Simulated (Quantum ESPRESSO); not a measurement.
Write the native input for Quantum ESPRESSO 7.5 that does the following.

| Property | Result |
| --- | --- |
| Task | band structure |
| Functional | SCAN |
| Potentials or basis | SG15 PBE 1.2 |
| Cutoff | 898 eV |
| Density cutoff | 3592 eV |
| k mesh | 6 × 6 × 6 |
| Occupations | fermi-dirac, width 0.05 eV |
| Spin | no spin polarisation |
| Symmetry | off |
| Mixing beta | 0.5 |
| Most SCF iterations | 120 |
| SCF threshold | 1e-08 Ry |

HgS:

```
Hg S
1.0
     0.00000    2.79076    2.79076
     2.79076    0.00000    2.79076
     2.79076    2.79076    0.00000
Hg S
1 1
Direct
  0.00000 0.00000 0.00000
  0.50000 0.50000 0.50000
```

Measurements of this composition are mostly on another form, of space group No. 152.

These files were run (other wordings do the same):

pw.in

```
&CONTROL
  calculation = 'scf'
  prefix = 'pwscf'
  outdir = './tmp'
  pseudo_dir = './pseudo'
  tprnfor = .true.
  tstress = .true.
  disk_io = 'low'
/
&SYSTEM
  ibrav = 0
  nat = 2
  ntyp = 2
  ecutwfc = 66
  nbnd = 20
  input_dft = 'scan'
  occupations = 'smearing'
  smearing = 'fd'
  degauss = 0.00367493
  nosym = .true.
/
&ELECTRONS
  conv_thr = 1d-08
  electron_maxstep = 120
  mixing_beta = 0.5
/
ATOMIC_SPECIES
Hg   200.5920 Hg_ONCV_PBE-1.2.upf
S     32.0600 S_ONCV_PBE-1.2.upf
CELL_PARAMETERS bohr
   0.0000000000    5.2737815282    5.2737815282
   5.2737815282    0.0000000000    5.2737815282
   5.2737815282    5.2737815282    0.0000000000
ATOMIC_POSITIONS bohr
Hg     0.0000000000    0.0000000000    0.0000000000
S      5.2737815282    5.2737815282    5.2737815282
K_POINTS automatic
6 6 6 0 0 0
```

bands.in

```
&CONTROL
  calculation = 'bands'
  prefix = 'pwscf'
  outdir = './tmp'
  pseudo_dir = './pseudo'
  disk_io = 'low'
  verbosity = 'high'
/
&SYSTEM
  ibrav = 0
  nat = 2
  ntyp = 2
  ecutwfc = 66
  nbnd = 20
  input_dft = 'scan'
  occupations = 'smearing'
  smearing = 'fd'
  degauss = 0.00367493
  nosym = .true.
/
&ELECTRONS
  conv_thr = 1d-08
  electron_maxstep = 120
  mixing_beta = 0.5
  diago_full_acc = .true.
  startingwfc = 'random'
/
ATOMIC_SPECIES
Hg   200.5920 Hg_ONCV_PBE-1.2.upf
S     32.0600 S_ONCV_PBE-1.2.upf
CELL_PARAMETERS bohr
   0.0000000000    5.2737815282    5.2737815282
   5.2737815282    0.0000000000    5.2737815282
   5.2737815282    5.2737815282    0.0000000000
ATOMIC_POSITIONS bohr
Hg     0.0000000000    0.0000000000    0.0000000000
S      5.2737815282    5.2737815282    5.2737815282
K_POINTS crystal
60
 0.0000000000  0.0000000000  0.0000000000 1
 0.0625000000  0.0000000000  0.0625000000 1
 0.1250000000  0.0000000000  0.1250000000 1
 0.1875000000  0.0000000000  0.1875000000 1
 0.2500000000  0.0000000000  0.2500000000 1
 0.3125000000  0.0000000000  0.3125000000 1
 0.3750000000  0.0000000000  0.3750000000 1
 0.4375000000  0.0000000000  0.4375000000 1
 0.5000000000  0.0000000000  0.5000000000 1
 0.5000000000  0.0625000000  0.5625000000 1
 0.5000000000  0.1250000000  0.6250000000 1
 0.5000000000  0.1875000000  0.6875000000 1
 0.5000000000  0.2500000000  0.7500000000 1
 0.4375000000  0.3125000000  0.7500000000 1
 0.3750000000  0.3750000000  0.7500000000 1
 0.3375000000  0.3375000000  0.6750000000 1
 0.3000000000  0.3000000000  0.6000000000 1
 0.2625000000  0.2625000000  0.5250000000 1
 0.2250000000  0.2250000000  0.4500000000 1
 0.1875000000  0.1875000000  0.3750000000 1
 0.1500000000  0.1500000000  0.3000000000 1
 0.1125000000  0.1125000000  0.2250000000 1
 0.0750000000  0.0750000000  0.1500000000 1
 0.0375000000  0.0375000000  0.0750000000 1
 0.0000000000  0.0000000000  0.0000000000 1
 0.0625000000  0.0625000000  0.0625000000 1
 0.1250000000  0.1250000000  0.1250000000 1
 0.1875000000  0.1875000000  0.1875000000 1
 0.2500000000  0.2500000000  0.2500000000 1
 0.3125000000  0.3125000000  0.3125000000 1
 0.3750000000  0.3750000000  0.3750000000 1
 0.4375000000  0.4375000000  0.4375000000 1
 0.5000000000  0.5000000000  0.5000000000 1
 0.5250000000  0.4500000000  0.5250000000 1
 0.5500000000  0.4000000000  0.5500000000 1
 0.5750000000  0.3500000000  0.5750000000 1
 0.6000000000  0.3000000000  0.6000000000 1
 0.6250000000  0.2500000000  0.6250000000 1
 0.5833333333  0.2500000000  0.6666666667 1
 0.5416666667  0.2500000000  0.7083333333 1
 0.5000000000  0.2500000000  0.7500000000 1
 0.5000000000  0.2857142857  0.7142857143 1
 0.5000000000  0.3214285714  0.6785714286 1
 0.5000000000  0.3571428571  0.6428571429 1
 0.5000000000  0.3928571429  0.6071428571 1
 0.5000000000  0.4285714286  0.5714285714 1
 0.5000000000  0.4642857143  0.5357142857 1
 0.5000000000  0.5000000000  0.5000000000 1
 0.4821428571  0.4821428571  0.5357142857 1
 0.4642857143  0.4642857143  0.5714285714 1
 0.4464285714  0.4464285714  0.6071428571 1
 0.4285714286  0.4285714286  0.6428571429 1
 0.4107142857  0.4107142857  0.6785714286 1
 0.3928571429  0.3928571429  0.7142857143 1
 0.3750000000  0.3750000000  0.7500000000 1
 0.6250000000  0.2500000000  0.6250000000 1
 0.5937500000  0.1875000000  0.5937500000 1
 0.5625000000  0.1250000000  0.5625000000 1
 0.5312500000  0.0625000000  0.5312500000 1
 0.5000000000  0.0000000000  0.5000000000 1
```

Potentials or basis: SG15 PBE 1.2.

Launch:

```bash
$ OMP_NUM_THREADS=1 pw.x -in pw.in > pw.out
$ OMP_NUM_THREADS=1 pw.x -in bands.in > bands.out
```

Results of the run:

| Item | Value |
| --- | --- |
| Pressure | -2.8 GPa |
| Band gap on the k mesh | none (metal or under the smearing width) |

Caveat: the k mesh is coarse; the potentials were made for another functional, which shifts forces and pressure; spin-orbit coupling is left out, which moves the levels of the heavy elements.

Run time: 8.2 min on 1 thread of Arm Neoverse V1, with other jobs on the host, peak memory 0.15 GiB.
